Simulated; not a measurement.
**Two states of K$_{2}$OsCl$_{6}$**

```
K Os Cl
1.0
     0.00000    4.80089    4.80089
     4.80089    0.00000    4.80089
     4.80089    4.80089    0.00000
K Os Cl
2 1 6
Direct
  0.25000 0.25000 0.25000
  0.75000 0.75000 0.75000
  0.00000 0.00000 0.00000
  0.75700 0.24300 0.24300
  0.24300 0.75700 0.24300
  0.24300 0.75700 0.75700
  0.75700 0.24300 0.75700
  0.24300 0.24300 0.75700
  0.75700 0.75700 0.24300
```

Single point with LDA, with on-site exact exchange 0.17 on Os d (all-electron-ortho-atomic projectors). Cutoff 420 eV, PAW datasets, 4×4×4 Γ-centred k mesh, fermi-dirac filling (width 0.1 eV).

State A: no moments (no spin polarisation). State B: Os3 up (collinear spin).

Question: Compare the two self-consistent states.

Answer: State B is lower by 51.6 meV an atom at zero smearing; in free energy at this smearing B lies -39.3 meV an atom from A.

| state | free energy (meV/atom) | largest moment in a small sphere (μB) | net moment (μB/cell) | gap on mesh (eV) | pressure (GPa) | largest force (eV/Å) |
| --- | --- | --- | --- | --- | --- | --- |
| A | 39.3 | 0.00 | 0.00 | metal | -2.6 | 0.32 |
| B | 0.0 | 1.15 | 2.00 | 0.33 | -1.8 | 0.24 |

Origin: a database entry at a rescaled volume. Caveats: no spin-orbit coupling, which can shift this gap by tenths of an eV.

Run times: of two timed runs behind this (inputs of 9 atoms), the shorter took 25 s of wall time and the longer 98 s, on 2 threads (processor not recorded). The program was a development build.
